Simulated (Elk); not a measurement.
**Momentum density of LiPd (Pm-3m)**

```yaml
crystal:
  lattice:
    - [2.97700, 0.00000, 0.00000]
    - [0.00000, 2.97700, 0.00000]
    - [0.00000, 0.00000, 2.97700]
  atoms:
    - { symbol: Li, position: [0.00000, 0.00000, 0.00000] }
    - { symbol: Pd, position: [0.50000, 0.50000, 0.50000] }
```

The conventional cell has a = 2.977 Å, b = 2.977 Å, c = 2.977 Å, α = 90.00°, β = 90.00°, γ = 90.00°. Li (atom 1) is surrounded by 8 Pd at 2.58 Å. Pd (atom 2) is surrounded by 8 Li at 2.58 Å.

Unless marked otherwise, the numbers come from LDA, all-electron APW+lo in Elk 11.2.3 with local patches, scalar-relativistic. k mesh 10×10×10, Fermi-Dirac smearing of 0.027 eV, RKmax 7.5. Cell and positions are as listed in the database, not relaxed.

The momentum density of the 21 electrons in bands (cores left out) is summed up to 8 bohr⁻¹ and integrated over planes: J(p) = ∬ ρ(p) d²p⊥, in electrons a cell per bohr⁻¹, impulse approximation, no correlation correction.

(1) What are the directional profiles (Cartesian directions)?

(2) How many electrons have |p| along the first direction under 4 bohr⁻¹?

## Answers

(1) 

```json
{"p (bohr⁻¹)": "0.00", "J[100]": "6.935", "J[110]": "7.033", "J[111]": "7.068"}
{"p (bohr⁻¹)": "0.25", "J[100]": "6.769", "J[110]": "6.844", "J[111]": "6.839"}
{"p (bohr⁻¹)": "0.50", "J[100]": "5.915", "J[110]": "5.997", "J[111]": "6.040"}
{"p (bohr⁻¹)": "0.75", "J[100]": "5.191", "J[110]": "5.176", "J[111]": "5.086"}
{"p (bohr⁻¹)": "1.00", "J[100]": "4.488", "J[110]": "4.326", "J[111]": "4.295"}
{"p (bohr⁻¹)": "1.25", "J[100]": "3.575", "J[110]": "3.474", "J[111]": "3.526"}
{"p (bohr⁻¹)": "1.50", "J[100]": "2.720", "J[110]": "2.728", "J[111]": "2.728"}
{"p (bohr⁻¹)": "1.75", "J[100]": "1.942", "J[110]": "2.074", "J[111]": "2.054"}
{"p (bohr⁻¹)": "2.00", "J[100]": "1.541", "J[110]": "1.540", "J[111]": "1.520"}
{"p (bohr⁻¹)": "2.25", "J[100]": "1.179", "J[110]": "1.120", "J[111]": "1.124"}
{"p (bohr⁻¹)": "2.50", "J[100]": "0.843", "J[110]": "0.816", "J[111]": "0.827"}
{"p (bohr⁻¹)": "2.75", "J[100]": "0.556", "J[110]": "0.588", "J[111]": "0.586"}
{"p (bohr⁻¹)": "3.00", "J[100]": "0.402", "J[110]": "0.415", "J[111]": "0.416"}
{"p (bohr⁻¹)": "3.25", "J[100]": "0.307", "J[110]": "0.306", "J[111]": "0.303"}
{"p (bohr⁻¹)": "3.50", "J[100]": "0.232", "J[110]": "0.231", "J[111]": "0.228"}
{"p (bohr⁻¹)": "3.75", "J[100]": "0.179", "J[110]": "0.176", "J[111]": "0.179"}
{"p (bohr⁻¹)": "4.00", "J[100]": "0.138", "J[110]": "0.140", "J[111]": "0.141"}
```

(2) Twice the area under J[100] is 19.69 (the cutoff trims the planes, and the coarse grid in p adds an error of a per cent or so) of 21; the rest lies at higher momentum, in the tails that orthogonality to the cores and any tightly bound shells give, or beyond the cutoff.

Limits of these numbers: this read-out of Elk was held against a second program or published values on a few crystals only; momentum cutoff trims the tails of tight shells; anisotropy of a metal carries mesh noise.

Timing: the Elk run behind this (2 atoms in its input, one SCF iteration) took 39 s of wall time on one thread of Arm Neoverse V2. The command was `OMP_NUM_THREADS=1 elk`. The host was shared with other jobs, which can slow a run.
